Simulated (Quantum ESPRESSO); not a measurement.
The system is Mg2Ge.

```
CELL_PARAMETERS angstrom
0.00000 3.18900 3.18900
3.18900 0.00000 3.18900
3.18900 3.18900 0.00000
ATOMIC_POSITIONS crystal
Ge 0.00000 0.00000 0.00000
Mg 0.75000 0.75000 0.75000
Mg 0.25000 0.25000 0.25000
```

- Program: Quantum ESPRESSO 7.5
- Task: phonons
- Functional: PBE
- Potentials or basis: SG15 PBE 1.2
- Cutoff: 952 eV
- Density cutoff: 3810 eV
- k mesh: 4 × 4 × 4, shifted
- Occupations: fermi-dirac, width 0.05 eV
- Spin: no spin polarisation
- Mixing beta: 0.5
- Most SCF iterations: 120
- SCF threshold: 6e-10 Ry

The cell and the atoms were relaxed first, to 22.02 Å³/atom (a = 4.537 Å, b = 4.537 Å, c = 4.537 Å, α = 60.00°, β = 60.00°, γ = 60.00°), and the response was taken there.

The first run showed a gap, so the response started from a second, tighter run with fixed occupations.

At Γ the optical frequencies without the macroscopic field are 211 211 211 251 251 251 cm⁻¹, at a pressure of 0.0 GPa.

Problem. How do the modes respond when the cell is scaled evenly, at fixed shape?

Solution. The highest of these modes has a Grüneisen parameter of 1.36 and moves by +6.7 cm⁻¹ per GPa. None of the listed modes softens on compression. The pressures give a bulk modulus of about 51 GPa.

Frequencies at 99 % and 101 % of the volume (pressures 0.5 and -0.5 GPa), ions relaxed:
| mode | 99 % (cm⁻¹) | 101 % (cm⁻¹) | Grüneisen parameter |
| --- | --- | --- | --- |
| 4 | 214.6 | 206.8 | 1.87 |
| 5 | 214.6 | 206.8 | 1.87 |
| 6 | 214.6 | 206.8 | 1.87 |
| 7 | 254.6 | 247.7 | 1.36 |
| 8 | 254.6 | 247.7 | 1.36 |
| 9 | 254.6 | 247.7 | 1.36 |

Modes are matched by their order; those that don't vary smoothly over the three volumes are left out.

Time and hardware: the PBE phonon run behind this took 22 min (wall time) on one thread of Arm Neoverse V1. The host was shared with other jobs.
